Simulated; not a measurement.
**CsCaF3: the effect of functional**

CsCaF3:

```
Cs Ca F
1.0
     4.52053    0.00000    0.00000
     0.00000    4.52053    0.00000
     0.00000    0.00000    4.52053
Cs Ca F
1 1 3
Cartesian
  0.0000 0.0000 0.0000
  2.2603 2.2603 2.2603
  2.2603 2.2603 0.0000
  2.2603 0.0000 2.2603
  0.0000 2.2603 2.2603
```

The cell comes from a database or a generator and needn't be the stable form of this composition.

Alike in all runs:

```yaml
Program: an electronic-structure code
Task: band structure
Potentials_or_basis: all-electron LAPW, scalar-relativistic
Basis_error_allowed: 0.002 eV/atom
k_mesh: 6 × 6 × 6
Occupations: fermi-dirac, width 0.05 eV
Spin: no spin polarisation
```

```tsv
functional	cutoff	gap on the mesh (eV)	pressure (GPa)
PBEsol	262 eV (chosen from the basis error)	6.97	-0.9
LDA	261 eV (chosen from the basis error)	?	?
r2SCAN	261 eV (chosen from the basis error)	8.03	-0.1
```

**Question.** What does the run with functional LDA give?

**Answer.** gap on the mesh 6.82 eV; pressure -4.1 GPa.

Caveats: spin-orbit coupling is left out, which moves the levels of the heavy elements.

Wall times with 5 atoms in the input: LDA band structure, 8.6 s; PBEsol band structure, 9.1 s; r2SCAN band structure, 11 s. They ran on 4 threads of Intel Xeon Platinum 8259CL (Skylake/Cascade Lake). This isn't a like-for-like benchmark. The hosts were shared, and the program was a development build.
